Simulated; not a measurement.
## MgZnO2 under changes of volume

One of the cells (9.921 Å³/atom); the others are scaled copies at fixed shape and fractional positions:

```xyz
4
Lattice="1.5218 0.8786 4.9465 -1.5218 0.8786 4.9465 0.0000 -1.7572 4.9465" Properties=species:S:1:pos:R:3 pbc="T T T"
Zn    0.0000    0.0000    7.4197
Mg    0.0000    0.0000    0.0000
O     0.0000    0.0000   11.0863
O     0.0000    0.0000    3.7531
```

The cell comes from a database or a generator and needn't be the stable form of this composition.

* Program: an electronic-structure code
* Functional: PBE
* Potentials or basis: built-in PAW
* Cutoff: 420 eV (not typed: the program's choice for these potentials)
* k mesh: 10 × 10 × 10
* Occupations: fermi-dirac, width 0.05 eV
* Spin: no spin polarisation

| volume (Å³/atom) | energy over the lowest point (meV/atom) | pressure (GPa) | gap on the mesh (eV) | largest force (eV/Å) |
| --- | --- | --- | --- | --- |
| 9.326 | ? | ? | ? | ? |
| 9.524 | 6.76 | 6.3 | 2.66 | 0.050 |
| 9.722 | 1.23 | 2.7 | 2.53 | 0.067 |
| 9.921 | 0.00 | -0.6 | 2.40 | 0.081 |
| 10.119 | 2.59 | -3.5 | 2.27 | 0.093 |
| 10.318 | 8.61 | -6.2 | 2.15 | 0.103 |
| 10.516 | 17.75 | -8.5 | 2.04 | 0.112 |

Q: What does the run at 9.326 Å³/atom give?

A: Energy over the lowest point 17.00 meV/atom; pressure 10.3 GPa; gap on the mesh 2.80 eV; largest force 0.030 eV/Å.

Worked out: A Birch-Murnaghan fit of order 3 (a polynomial in V^(-2/3)) to the other rows has its minimum at 9.88 Å³/atom with B0 = V·E''(V) = 157 GPa and B' = 4.4 at fixed shape and positions, which overstates the stiffness. It gives 17.01 meV/atom at 9.326 Å³/atom, against the run's 17.00, and -dE/dV = 10.4 GPa, against 10.3. A straight line through the other rows of the gap, of slope -6.3 eV per unit of ln V, extrapolates to 2.79 eV, against the run's 2.80.

Energies are extrapolated to zero smearing.

A mesh can miss the band edges.

Cost: 7 timed runs behind this (PBE single point; inputs of 4 atoms) needed 2.1 to 2.9 s of wall time each (median 2.2 s), on 2 threads of Arm Neoverse V2. Launch command: `dft run input.yaml --threads 2 --pin off --max-ram 5120MiB --backend cpu --events-out ev --progress --plain --runs-dir out`. The hosts were shared with other jobs. The program was a development build.
